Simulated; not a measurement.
Input of a run:

File input.yaml:

```yaml
crystal:
  lattice:
    - [2.988, 0.0, 0.0]
    - [0.0, 2.988, 0.0]
    - [0.0, 0.0, 2.988]
  atoms:
    - { symbol: Pd, position: [0.5, 0.5, 0.5] }
    - { symbol: Cu, position: [0.0, 0.0, 0.0] }
hamiltonian:
  xc: lda
  pseudopotentials: { kind: paw }
kpoints:
  mp_grid: { grid: [9, 9, 9] }
scf:
  occupations: { method: fermi_dirac, width: 0.05 }
output:
  forces: true
  stress: true
  eigenvalues: true
relax:
  f_tol: 0.01
  max_steps: 40
  cell: { stress_tol: 0.05 }
```

Potentials or basis: built-in PAW.

Command:

```console
$ dft run input.yaml --threads 2 --pin off --max-ram 5632MiB --backend cpu --events-out ev --progress --plain --runs-dir out
```

(1) Predict the relaxed cell.

(2) Predict the space group after relaxing (to 0.05 Å).

(3) Estimate the band gap on the k mesh.

## Answers

(1) a = 2.930 Å, b = 2.930 Å, c = 2.930 Å, α = 90.00°, β = 90.00°, γ = 90.00°.

(2) Pm-3m (No. 221).

(3) none (metal or under the smearing width).

Time and hardware: the LDA cell relaxation behind this (2 atoms in its input) took 3.9 s on 2 threads of Intel Xeon Platinum 8259CL (Skylake/Cascade Lake), with a peak memory of 0.38 GiB. The host was shared, so the time is rough. The program was a development build.
